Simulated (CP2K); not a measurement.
# CuPd (Skaergaardite) (Pm-3m) in CP2K: notebook, part 3 of 3

CP2K 2026.2. Earlier steps stand in the parts before.

### Step 6. Single point, revPBE+D3(BJ)+ATM

cupd_scf.inp

```
&GLOBAL
  PROJECT cupd_scf
  RUN_TYPE ENERGY_FORCE
  PRINT_LEVEL LOW
&END GLOBAL
&FORCE_EVAL
  METHOD QS
  STRESS_TENSOR ANALYTICAL
  &DFT
    BASIS_SET_FILE_NAME BASIS_MOLOPT_UZH
    POTENTIAL_FILE_NAME POTENTIAL_UZH
    &MGRID
      CUTOFF 500
      REL_CUTOFF 60
      NGRIDS 4
    &END MGRID
    &QS
      METHOD GPW
      EPS_DEFAULT 1.0E-9
    &END QS
    &KPOINTS
      SCHEME MONKHORST-PACK 9 9 9
      GAMMA_CENTERED T
      SYMMETRY T
      SYMMETRY_BACKEND SPGLIB
    &END KPOINTS
    &SCF
      SCF_GUESS ATOMIC
      EPS_SCF 1.0E-6
      MAX_SCF 100
      ADDED_MOS 16
      CHOLESKY OFF
      EPS_EIGVAL 1.0E-7
      &DIAGONALIZATION ON
        ALGORITHM STANDARD
      &END DIAGONALIZATION
      &MIXING ON
        METHOD BROYDEN_MIXING
        ALPHA 0.4
        BETA 1.5
        NBUFFER 8
      &END MIXING
      &SMEAR ON
        METHOD FERMI_DIRAC
        ELECTRONIC_TEMPERATURE 580.23
      &END SMEAR
    &END SCF
    &XC
      &XC_FUNCTIONAL
        &GGA_X_PBE_R
        &END GGA_X_PBE_R
        &GGA_C_PBE
        &END GGA_C_PBE
      &END XC_FUNCTIONAL
      &VDW_POTENTIAL
        POTENTIAL_TYPE PAIR_POTENTIAL
        &PAIR_POTENTIAL
          TYPE DFTD3(BJ)
          REFERENCE_FUNCTIONAL revPBE
          PARAMETER_FILE_NAME dftd3.dat
          R_CUTOFF 20
          CALCULATE_C9_TERM T
          REFERENCE_C9_TERM T
        &END PAIR_POTENTIAL
      &END VDW_POTENTIAL
    &END XC
    &PRINT
      &KPOINTS ON
      &END KPOINTS
      &MULLIKEN ON
      &END MULLIKEN
      &MO ON
        ENERGIES T
        OCCUPATION_NUMBERS T
        &EACH
          QS_SCF 0
        &END EACH
        ADD_LAST NUMERIC
      &END MO
    &END PRINT
  &END DFT
  &SUBSYS
    &CELL
      A 2.9880000000 0.0000000000 0.0000000000
      B 0.0000000000 2.9880000000 0.0000000000
      C 0.0000000000 0.0000000000 2.9880000000
      PERIODIC XYZ
    &END CELL
    &COORD
      SCALED
      Pd  0.5000000000 0.5000000000 0.5000000000
      Cu  0.0000000000 0.0000000000 0.0000000000
    &END COORD
    &KIND Pd
      BASIS_SET TZVP-MOLOPT-PBE-GTH-q18
      POTENTIAL GTH-PBE-q18
    &END KIND
    &KIND Cu
      BASIS_SET TZVP-MOLOPT-PBE-GTH-q11
      POTENTIAL GTH-PBE-q11
    &END KIND
    &PRINT
      &ATOMIC_COORDINATES ON
      &END ATOMIC_COORDINATES
      &CELL ON
      &END CELL
    &END PRINT
  &END SUBSYS
  &PRINT
    &FORCES ON
    &END FORCES
    &STRESS_TENSOR ON
    &END STRESS_TENSOR
  &END PRINT
&END FORCE_EVAL
```

Potentials or basis: POTENTIAL_UZH Pd GTH-PBE-q18, Cu GTH-PBE-q11; TZVP-MOLOPT-PBE-GTH basis.

Started as:

```console
$ OMP_NUM_THREADS=1 cp2k.psmp -i cupd_scf.inp -o cupd_scf.out
```

cupd_scf.out:

```text

 CP2K| version string:                                       CP2K version 2026.2
 CP2K| Input file name                                              cupd_scf.inp

 GLOBAL| Force Environment number                                              1
 GLOBAL| Basis set file name                                    BASIS_MOLOPT_UZH
 GLOBAL| Potential file name                                       POTENTIAL_UZH
 GLOBAL| MM Potential file name                                     MM_POTENTIAL
 GLOBAL| Coordinate file name                                      __STD_INPUT__
 GLOBAL| Method name                                                        CP2K
 GLOBAL| Project name                                                   cupd_scf
 GLOBAL| Run type                                                   ENERGY_FORCE
 GLOBAL| FFT library                                                       FFTW3
 GLOBAL| Diagonalization library                                       ScaLAPACK
 GLOBAL| Cholesky decomposition library                                ScaLAPACK
 GLOBAL| DGEMM library                                                      BLAS
 GLOBAL| Direct generalized diagonalization requested                          F
 GLOBAL| Matrix multiplication library                                 ScaLAPACK
 GLOBAL| Global print level                                                  LOW
 GLOBAL| Total number of message passing processes                             1
 GLOBAL| Number of threads for this process                                    1
 GLOBAL| CPU model name                                                  UNKNOWN

 CELL| Volume [angstrom^3]:                                            26.677294
 CELL| Vector a [angstrom]:       2.988     0.000     0.000   |a| =     2.988000
 CELL| Vector b [angstrom]:       0.000     2.988     0.000   |b| =     2.988000
 CELL| Vector c [angstrom]:       0.000     0.000     2.988   |c| =     2.988000
 CELL| Angle (b,c), alpha [degree]:                                    90.000000
 CELL| Angle (a,c), beta  [degree]:                                    90.000000
 CELL| Angle (a,b), gamma [degree]:                                    90.000000
 CELL| Numerically orthorhombic:                                             YES
 CELL| Periodicity                                                           XYZ

 CELL_REF| Volume [angstrom^3]:                                        26.677294
 CELL_REF| Vector a [angstrom     2.988     0.000     0.000   |a| =     2.988000
 CELL_REF| Vector b [angstrom     0.000     2.988     0.000   |b| =     2.988000
 CELL_REF| Vector c [angstrom     0.000     0.000     2.988   |c| =     2.988000
 CELL_REF| Angle (b,c), alpha [degree]:                                90.000000
 CELL_REF| Angle (a,c), beta  [degree]:                                90.000000
 CELL_REF| Angle (a,b), gamma [degree]:                                90.000000
[... 140 lines left out ...]
  Overlap energy of the core charge distribution:               0.00000000009959
  Self energy of the core charge distribution:               -285.82602475190055
  Core Hamiltonian energy:                                     75.35065583004804
  Hartree energy:                                              56.38768242116846
  Exchange-correlation energy:                                -20.41172348985558
  Dispersion energy:                                           -0.08276862715645
  Electronic entropic energy:                                  -0.00051608857307
  Fermi energy:                                                 0.39655080712715

  Total energy:                                              -174.58269470637026
  Total energy (extrapolated to T->0):                       -174.58243666208372

 MO| EIGENVALUES AND OCCUPATION NUMBERS FOR K POINT 1
 MO|
 MO|  Index      Eigenvalue [a.u.]        Eigenvalue [eV]             Occupation
 MO|      1              -2.678551             -72.887071               2.000000
 MO|      2              -1.425022             -38.776830               2.000000
 MO|      3              -1.425019             -38.776737               2.000000
 MO|      4              -1.425019             -38.776737               2.000000
 MO|      5               0.249253               6.782524               2.000000
 MO|      6               0.254024               6.912333               2.000000
[... 504 lines left out ...]
 MO|     30               1.715798              46.689234               0.000000
 MO|     31               1.737878              47.290073               0.000000
 MO| Sum:                                                              29.999982
 MO| E(Fermi):            0.396551 a.u.         10.790696 eV

 [... the levels of further k-points ...]

 !-----------------------------------------------------------------------------!
                     Mulliken Population Analysis

 #  Atom  Element  Kind  Atomic population                           Net charge
       1     Pd       1         17.462149                              0.537851
       2     Cu       2         11.537851                             -0.537851
 # Total charge                             29.000000                 -0.000000

 !-----------------------------------------------------------------------------!

 ENERGY| Total FORCE_EVAL ( QS ) energy [hartree]           -174.582693876581857

 FORCES| Atomic forces [hartree/bohr]
 FORCES|   Atom     x               y               z               |f|
 FORCES|      1 -1.92079571E-06 -1.92079499E-06 -1.92080010E-06   3.32691788E-06
 FORCES|      2  1.94702582E-06  1.94702511E-06  1.94703021E-06   3.37234977E-06
 FORCES| Sum     2.62301155E-08  2.62301190E-08  2.62301113E-08
 FORCES| Total atomic force                                       4.54318924E-08

 STRESS| Analytical stress tensor [bar]
 STRESS|                        x                   y                   z
 STRESS|      x       -4.43873002211E+04   8.07274596135E+00   8.07273468850E+00
 STRESS|      y        8.07274596135E+00  -4.43873333272E+04   8.07276674739E+00
 STRESS|      z        8.07273468850E+00   8.07276674739E+00  -4.43868218102E+04
 STRESS| 1/3 Trace                                            -4.43871517862E+04
 STRESS| Determinant                                          -8.74524119389E+13

 STRESS| Eigenvectors and eigenvalues of the analytical stress tensor [bar]
 STRESS|                        1                   2                   3
 STRESS| Eigenvalues  -4.43953898147E+04  -4.43950615265E+04  -4.43710040173E+04
 STRESS|      x          -0.694241873019     -0.434553308244      0.573752249705
 STRESS|      y           0.719352716582     -0.392723515837      0.572974614843
 STRESS|      z          -0.023662013696      0.810513209271      0.585242211998
```

Run time: 2.2 min. Hardware: 1 thread of Arm Neoverse V2, shared host; peak memory 0.43 GiB.

What came out:

```yaml
Free_energy: -4750.6367 eV
Pressure: -4.4 GPa
Band_gap_on_the_k_mesh: none (metal or under the smearing width)
Mulliken_charges: Pd +0.54; Cu -0.54 e
```

Levels at points of the mesh, in eV from the Fermi level:
| k point | band 12 | band 13 | band 14 | band 15 | band 16 | band 17 | band 18 | band 19 |
| --- | --- | --- | --- | --- | --- | --- | --- | --- |
| (0.00, 0.00, 0.00) | -1.14 | -0.11 | -0.11 | -0.11 | 8.90 | 8.90 | 8.90 | 16.70 |

Caveat: Mulliken charges move with the basis; the potentials were made for another functional, which shifts forces and pressure; the basis of atomic orbitals isn't converged, which shifts pressures, moduli and gaps; pairwise dispersion overbinds metals, which lowers pressure and volume.

### Step 7. Overview

| level | cutoff radius of the dispersion sum (A) | gap on the mesh (eV) | pressure (GPa) |
| --- | --- | --- | --- |
| revPBE | - | none | 9.1 |
| revPBE+D3 | 20 | none | -0.5 |
| revPBE+D3(BJ) | 20 | none | -5.9 |
| revPBE+D4 | 20 | none | -1.0 |
| revPBE+D3(BJ)+ATM | 20 | none | -4.4 |

Alike in all rows: task single point; potentials or basis POTENTIAL_UZH Pd GTH-PBE-q18, Cu GTH-PBE-q11; TZVP-MOLOPT-PBE-GTH basis; no spin polarisation; cell as given; k mesh 9 × 9 × 9; smearing fermi-dirac 0.05 eV.

Caveats: the potentials were made for another functional, which shifts forces and pressure; the basis of atomic orbitals isn't converged, which shifts pressures, moduli and gaps; pairwise dispersion overbinds metals, which lowers pressure and volume (some runs).

Absolute energies hang on the potentials; compare differences alone.
